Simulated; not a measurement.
**A run on Al₃GaN₄ that went wrong**

Intended: Al₃GaN₄, PBE, plane waves and PAW. The input:

```yaml
crystal:
  lattice:
    - [4.40143853, 0.0, 0.0]
    - [0.0, 4.40143853, 0.0]
    - [0.0, 0.0, 4.40143853]
  atoms:
    - { symbol: Al, position: [0.5, 0.5, 0.0] }
    - { symbol: Al, position: [0.5, 0.0, 0.5] }
    - { symbol: Al, position: [0.0, 0.5, 0.5] }
    - { symbol: Ga, position: [0.0, 0.0, 0.0] }
    - { symbol: "N", position: [0.74416343, 0.74416343, 0.25583657] }
    - { symbol: "N", position: [0.74416343, 0.25583657, 0.74416343] }
    - { symbol: "N", position: [0.25583657, 0.74416343, 0.74416343] }
    - { symbol: "N", position: [0.25583657, 0.25583657, 0.25583657] }
total_charge: 1
basis:
  ecutwfc: 420
kpoints:
  mp_grid: { grid: [6, 6, 6] }
hamiltonian:
  xc: pbe
scf:
  occupations: { method: fixed }
output:
  forces: true
  stress: true
  eigenvalues: true
```

Command:

```bash
dft run input.yaml --threads 2 --pin off --max-ram 5120MiB --backend cpu --events-out ev --progress --plain --runs-dir out
```

The program printed:

```text
Error: inconsistent input (scf.occupations.method, magnetization): a σ = 0 step fill (method: fixed, or a smearing width below the step floor) cannot realise an odd electron count (41) without a locked total moment — the per-k integer fill puts the same N_el/2 bands in each spin channel …
```

Task: Which fault does the input hold?
A. Starting moments far too small
B. A relaxation cut at too few steps
C. No spin polarisation on a magnet
D. Two atoms' positions swapped
E. A charge on a gapped cell under fixed occupations

Result: E. An odd number of electrons can't fill whole bands in two equal spin channels. The cure is a smearing, or a spin lock.

Mended input, as a difference:

```diff
 scf:
-  occupations: { method: fixed }
+  occupations: { method: gaussian, width: 0.05 }
```

Result of the mended run: a pressure of 16.03 GPa, a largest force of 0.159 eV/Å, no gap.

The mended run took 5.6 s on 2 threads of Intel(R) Xeon(R) Processor @ 2.50GHz (Skylake/Cascade Lake) (shared host), peak memory 0.37 GiB.